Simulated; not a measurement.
# Calculated with an electronic-structure code: KBiS2, single run

The command:

```bash
dft run input.yaml --threads 1 --pin off --max-ram 2560MiB --backend cpu --events-out ev --progress --plain --runs-dir out
```

Input:

```yaml
crystal:
  lattice:
    - [2.087711, 3.616016, 0.0]
    - [-2.087711, 3.616016, 0.0]
    - [0.0, -2.410677, 7.446618]
  atoms:
    - { symbol: Bi, position: [0.0, 0.0, 0.0] }
    - { symbol: K, position: [0.5, 0.5, 0.5] }
    - { symbol: S, position: [0.73773, 0.73773, 0.21319] }
    - { symbol: S, position: [0.26227, 0.26227, 0.78681] }
  symmetry: { tolerance: 0.0003 }
kpoints:
  mp_grid: { grid: [5, 5, 5], shift: [0, 0, 0] }
magnetization:
  spin_polarized: false
scf:
  occupations: { method: tetrahedron_uncorrected }
  algorithm: direct_min
  lower_state_search: standard
hamiltonian:
  pseudopotentials: { kind: paw }
  xc: pbe
basis:
  ecutwfc: 420
output:
  forces: true
  stress: true
  eigenvalues: true
```

Origin of the cell: a database entry, scaled a little.

Output:

```
Error: inconsistent input (scf.algorithm, scf.occupations.method): direct minimisation with tetrahedron occupations — the free energy that is minimised is that of smeared or fixed occupations, and a tetrahedron fill has neither; use a smearing scheme or fixed occupations, or the default algorithm without scf.convergence.dm_fallback
```

The program refused the input.

Caveats: no spin-orbit coupling, though heavy elements are present; the k mesh is coarse if the cell is a metal.

Run time: the run behind this (4 atoms in its input) lasted 0.01 s of wall time on one thread of AMD EPYC 9R45 (Zen 5). The host was shared with other jobs. The program was a development build.
